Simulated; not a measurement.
A sheet of GeSe under strain

A free-standing layer, 4 atoms in a cell of 3.963 × 4.234 Å at 90° (Pmn2_1), 2.60 Å between its outer nuclei. The program: PBE+D3(BJ), PAW, 420 eV, 8×6×1 mesh. It is strained by x per cent equally along both axes, atoms relaxed; y is the tensile stress along x per length. The small cell can't ripple, as a free sheet would under compression.

```tsv
x (%)	y (N/m)
-4.0	?
-2.0	-2.32
0.0	-0.01
2.0	1.56
4.0	2.47
7.0	3.23
```

Fit y = c1 x + c2 x² to the other rows, give the stiffness, and predict the missing row.

Least squares on the rows shown. y = 0.9452 x − 0.07064 x². The stiffness C11 + C12 is 100 c1 = 95 N/m. At x = -4.0 the fit asked for gives -4.91 N/m. The run gave -3.46 N/m, so the fit is 1.45 N/m too low, 22 % of the span of the series, against an rms of 0.11 N/m on the fitted rows. The row lies outside the fitted range. With a term in x³ added, a fit to the same known rows predicts -5.63 N/m, further off still. The parabola turns at x = 6.7, between the two outer rows, which can neither show nor exclude a turn there.

Timing: 7 of the runs behind this (inputs of 4 to 8 atoms) took 63 s to 4.3 min of wall time each (median 2 min), on 2 threads of various AMD EPYC and Intel Xeon processors. The hosts were shared with other jobs. The program was a development build.
